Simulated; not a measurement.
# Co4N (Pm-3m): equation of state

One table from this session's results is given with a row withheld; the runs are named, their logs left out.

Program: an electronic-structure code. Level of theory: DFT PBE, scalar-relativistic, plane waves, PAW. These are calculated values, not measurements.

## The system as given

Symmetry: Pm-3m, No. 221, cubic system. Conventional cell: a = 3.722 Å, b = 3.722 Å, c = 3.722 Å, α = 90.00°, β = 90.00°, γ = 90.00°. Co (site symmetry 4/mmm) is surrounded by 2 N at 1.86 Å. Around Co (site symmetry m-3m) lie 12 Co at 2.63 Å. Around N (site symmetry m-3m) lie 6 Co at 1.86 Å.

Structure file:

```cif
data_structure
_symmetry_space_group_name_H-M 'Pm-3m'
_symmetry_Int_Tables_number 221
_cell_length_a 3.7222
_cell_length_b 3.7222
_cell_length_c 3.7222
_cell_angle_alpha 90.000
_cell_angle_beta 90.000
_cell_angle_gamma 90.000
_cell_volume 51.57
loop_
_atom_site_label
_atom_site_type_symbol
_atom_site_symmetry_multiplicity
_atom_site_Wyckoff_symbol
_atom_site_fract_x
_atom_site_fract_y
_atom_site_fract_z
_atom_site_occupancy
Co1 Co 3 d 0.50000 0.00000 0.00000 1
Co2 Co 1 b 0.50000 0.50000 0.50000 1
N1 N 1 a 0.00000 0.00000 0.00000 1
```

An earlier run at PBE left this cell at 10.314 Å³/atom and 0.00 GPa (10×10×10 mesh).

Volume factors to run: 0.980, 1.020, 0.960, 1.040.

Set-up of the first run:

input.yaml reads:

```yaml
crystal:
  lattice:
    - [3.6971765541, 0.0, 0.0]
    - [0.0, 3.6971765541, 0.0]
    - [0.0, 0.0, 3.6971765541]
  atoms:
    - { symbol: Co, position: [0.5, 0.0, 0.0], spin: 1.54 }
    - { symbol: Co, position: [0.0, 0.5, 0.0], spin: 1.54 }
    - { symbol: Co, position: [0.0, 0.0, 0.5], spin: 1.54 }
    - { symbol: Co, position: [0.5, 0.5, 0.5], spin: 2.16 }
    - { symbol: "N", position: [0.0, 0.0, 0.0] }
basis:
  ecutwfc: 420
  ecutrho_ratio: 4
kpoints:
  mp_grid: { grid: [10, 10, 10] }
hamiltonian:
  xc: pbe
scf:
  occupations: { method: gaussian, width: 0.05 }
output:
  forces: true
  stress: true
  eigenvalues: true
  populations: true
magnetization:
  spin_polarized: true
```

The run is started by

```sh
> dft run input.yaml --threads 2 --pin off --max-ram 5120MiB --backend cpu --events-out ev --progress --plain --runs-dir out
```

Among the steps run: At 0.980 of the relaxed volume; At 1.020 of the relaxed volume; Scaling the volume by 0.960; Volume × 1.040.

One table of the session follows, with a row left open; its other results are not shown here.

It belongs to the step «Energy and pressure against volume». 

| volume (Å³/atom) | energy (meV/atom) | pressure (GPa) | moment of atom 4 (μB) |
| --- | --- | --- | --- |
| 9.901 | 12.34 | 9.96 | 1.94 |
| 10.107 | 2.97 | 4.71 | 1.96 |
| 10.314 | 0.00 | 0.00 | 1.97 |
| 10.520 | ? | ? | ? |
| 10.726 | 10.43 | -7.79 | 1.99 |

**Question.** Estimate the row for volume (Å³/atom) = 10.520.

Worked estimate for «energy (meV/atom)». A straight line through the neighbours (10.314, 0.00) and (10.726, 10.43) gives 0.00 + (10.43 − 0.00) × (10.520 − 10.314) / (10.726 − 10.314) = 5.21; a parabola fitted to 3 rows on both sides gives 2.50.

As computed: energy (meV/atom): 2.77; pressure (GPa): -4.13; moment of atom 4 (μB): 1.98. In «energy (meV/atom)» the line misses by +2.44 and the parabola by -0.27.

To keep in mind: Warnings in the runs' records: stability check not made.

Run times: 5 of the runs behind this (inputs of 5 atoms) needed 13 to 43 s of wall time each (median 13 s), on 2 threads of Intel Xeon Platinum 8488C (Sapphire Rapids). The hosts were shared with other jobs. The program was a development build.
